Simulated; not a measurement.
# TiRh3: the cost of one run

Method: DFT PBE, scalar-relativistic, plane waves, PAW.

1 further run of the same task is left out (set aside as unsound or not needed).

### Step 1. The structure to begin with

Symmetry: Pm-3m, No. 221, cubic system. Conventional cell: a = 3.848 Å, b = 3.848 Å, c = 3.848 Å, α = 90.00°, β = 90.00°, γ = 90.00°. Ti (site symmetry m-3m) is surrounded by 12 Rh at 2.72 Å. Rh (site symmetry 4/mmm) is surrounded by 4 Ti at 2.72 Å and 8 Rh at 2.72 Å.

Structure file:

```cif
data_structure
_symmetry_space_group_name_H-M 'P 1'
_symmetry_Int_Tables_number 1
_cell_length_a 3.8484
_cell_length_b 3.8484
_cell_length_c 3.8484
_cell_angle_alpha 90.000
_cell_angle_beta 90.000
_cell_angle_gamma 90.000
_cell_volume 57.00
loop_
_atom_site_label
_atom_site_type_symbol
_atom_site_fract_x
_atom_site_fract_y
_atom_site_fract_z
_atom_site_occupancy
Ti1 Ti 0.00000 0.00000 0.00000 1
Rh1 Rh 0.00000 0.50000 0.50000 1
Rh2 Rh 0.50000 0.00000 0.50000 1
Rh3 Rh 0.50000 0.50000 0.00000 1
```

It is the result of an earlier relaxation at this level (volume 14.25 Å³/atom; gap on the mesh: none (metal)).

### Step 2. Static run: bands, density of states and charges

input.yaml

```yaml
crystal:
  lattice:
    - [3.8484041401, 0.0, 0.0]
    - [0.0, 3.8484041401, 0.0]
    - [0.0, 0.0, 3.8484041401]
  atoms:
    - { symbol: Ti, position: [0.0, 0.0, 0.0] }
    - { symbol: Rh, position: [0.0, 0.5, 0.5] }
    - { symbol: Rh, position: [0.5, 0.0, 0.5] }
    - { symbol: Rh, position: [0.5, 0.5, 0.0] }
basis:
  ecutwfc: 420
kpoints:
  mp_grid: { grid: [12, 12, 12] }
  band_path:
    path:
      - [[0.0, 0.0, 0.0], [0.0, 0.5, 0.0], [0.5, 0.5, 0.0], [0.0, 0.0, 0.0], [0.5, 0.5, 0.5], [0.0, 0.5, 0.0]]
      - [[0.5, 0.5, 0.5], [0.5, 0.5, 0.0]]
    npoints: 14
hamiltonian:
  xc: pbe
scf:
  occupations: { method: gaussian, width: 0.1 }
  n_extra_bands: 10
output:
  forces: true
  stress: true
  eigenvalues: true
  populations: true
  dos: { projected: true, de: 0.02, nscf_kmesh: { grid: [18, 18, 18] } }
  bader: true
  write_density: true
  write_potential: true
  elf: true
  volumetric_format: npy
```

Launch:

```
dft run input.yaml --threads 1 --pin off --max-ram 2560MiB --backend cpu --events-out ev --progress --plain --runs-dir out
```

What time and memory should one allow on 1 thread of an x86-64 CPU, shared host?

About 27 s, with a peak of 0.69 GiB.
